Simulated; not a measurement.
NaYbSe2:

```
CELL_PARAMETERS angstrom
2.02840 1.17110 6.92400
-2.02840 1.17110 6.92400
0.00000 -2.34219 6.92400
ATOMIC_POSITIONS crystal
Yb 0.50000 0.50000 0.50000
Se 0.75762 0.75762 0.75762
Se 0.24238 0.24238 0.24238
Na 0.00000 0.00000 0.00000
```

Program: an electronic-structure code. Alike in all runs: task band structure; potentials or basis built-in PAW; spin collinear, ferromagnetic start; cell as given; cutoff (eV) 420; smearing fermi-dirac 0.05 eV.

Q: Order these runs on this cell by their pressure, lowest first.
A. level PBEsol0; k mesh 4 × 4 × 4; points for each segment of the path 4; mesh quality coarse
B. level PBE0; k mesh 4 × 4 × 4; points for each segment of the path 4; mesh quality coarse
C. level BLYP; k mesh 8 × 8 × 8; points for each segment of the path 14; mesh quality not flagged

A: A (-0.9 GPa), B (0.8 GPa), C (4.7 GPa).

Caveats: some runs use coarse meshes; the PAW data sets come from PBE, with cores solved anew for the run's functional, which leaves a small shift of forces and pressure; the magnetic or orbital state may not be the lowest (some runs); the thresholds are loose for stress (some runs).

Time and hardware: 3 timed runs behind this (inputs of 4 atoms) needed 30 s to 6.7 min of wall time each, on 2 threads of AMD EPYC 9R45 (Zen 5) or Intel Xeon Platinum 8488C (Sapphire Rapids). The hosts were shared, and the program was a development build.
